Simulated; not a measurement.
Which YAML input does this script hand to the engine? (unnamed code's Python interface)

The script, `inas_robust.py`:
```python
"""Stop the SCF of InAs from a callback once the residual is small."""

import dft as az


def main() -> None:
    lattice = az.Lattice.of(
        (0.0, 3.018, 3.018),
        (3.018, 0.0, 3.018),
        (3.018, 3.018, 0.0),
    )
    sites = [
        ("In", (0.0, 0.0, 0.0)),
        ("As", (0.25, 0.25, 0.25)),
    ]
    crystal = az.Crystal(lattice=lattice)
    for symbol, position in sites:
        crystal = crystal.atom(symbol, position)

    model = crystal.calculation().functional("pbe").kpoints(length=14).occupations("fixed")

    token = az.CancelToken()


    def watch(event):
        if event["event"] == "scf_iter":
            row = event["data"]
            print(f"iteration {row['iter']:2d}  Harris-Foulkes {row['harris_foulkes_ev']:.5f} eV  residual {row['dr2_ev']:.2e} eV")
            if row["dr2_ev"] < 1e-2:
                token.cancel()


    try:
        model.session().plan().execute(on_event=watch, cancel=token)
        print("finished before the stop was seen")
    except az.CancelledError:
        print("stopped by the token")


if __name__ == "__main__":
    main()
```

```console
$ python inas_robust.py
DeckWarning: basis.ecutwfc = 420 eV, auto-derived from the records' recommended cutoffs: set by In (normal level)
iteration  1  Harris-Foulkes -10454.27877 eV  residual 1.25e-03 eV
stopped by the token
```
(Warnings from the package without file and line.)

`input.yaml`:
```yaml
crystal:
  lattice:
    - [0.0, 3.018, 3.018]
    - [3.018, 0.0, 3.018]
    - [3.018, 3.018, 0.0]
  atoms:
    - { symbol: In, position: [0.0, 0.0, 0.0] }
    - { symbol: As, position: [0.25, 0.25, 0.25] }
kpoints:
  mp_grid:
    grid: [4, 4, 4]
hamiltonian:
  xc: pbe
scf:
  occupations:
    method: fixed
```

What to keep in mind:
- Absolute energies stand on the zero of these potentials, so only differences at equal settings mean something. A total without «per atom» is that of the cell as typed.
- Of the deposited cell: the entry's cell lengths or inner coordinates differ somewhat from later room-temperature determinations.
- The structure is a deposited one; some such entries were measured under pressure or heat, so a shift against it needn't be the functional's error alone.
- Hardware and time: 1 s on 1 thread of Arm Neoverse V1 (shared host), peak memory 0.31 GiB.

(Lines on the test bed's own set-up are left out of the output.)
